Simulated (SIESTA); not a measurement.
Runs of SIESTA 5.4.2 on Au. The structure is cubic, space group Fm-3m (No. 225). The conventional cell has a = 4.070 Å, b = 4.070 Å, c = 4.070 Å, α = 90.00°, β = 90.00°, γ = 90.00°. Around Au (site symmetry m-3m) lie 12 Au at 2.88 Å. 

```tsv
potentials or basis	gap on the mesh (eV)	pressure (GPa)
PseudoDojo 0.4 standard (PBEsol files), SZP (energy shift 0.003 Ry)	none	(b)
PseudoDojo 0.4 standard (PBEsol files), SZ (energy shift 0.003 Ry)	none	30.3
PseudoDojo 0.4 standard (PBEsol files), DZP (energy shift 0.003 Ry; two zetas on semicore shells)	none	3.2
PseudoDojo 0.4 standard (PBEsol files), TZP (energy shift 0.003 Ry; two zetas on semicore shells)	none	(a)
PseudoDojo 0.4 standard (PBEsol files), DZ (energy shift 0.003 Ry; two zetas on semicore shells)	none	-2.6
PseudoDojo 0.4 standard (PBEsol files), TZDP (energy shift 0.003 Ry; two zetas on semicore shells)	none	2.4
```

Alike in all rows: task band structure; level PBEsol; no spin polarisation; cell as given; k mesh 11 × 11 × 11; smearing fermi-dirac 0.05 eV; grid cutoff 800 Ry; energy shift 0.003 Ry.

Fill in the values left out.

(a) 2.0; (b) -1.2.

Caveats: short orbitals over semicore shells can move pressures by several GPa; spin-orbit coupling is left out, which moves the levels of the heavy elements; the basis of atomic orbitals isn't converged, which shifts pressures, moduli and gaps; the basis has no polarisation orbitals (some runs); the pressure on the cell as given is tens of GPa (some runs).

A k mesh can miss the band edges, and the runs leave out spin-orbit coupling on Au.

A gap of «none» marks a metal or a gap under the smearing width.

Runs at the PBE level aren't shown here.

Time and hardware: 6 timed runs behind this (PBEsol band structure) took 3.5 to 29 s of wall time each (median 12 s), on one thread of Arm Neoverse V1. Launch command of the longest: `siesta < Au.fdf > Au.out 2>&1`. The hosts were shared with other jobs.
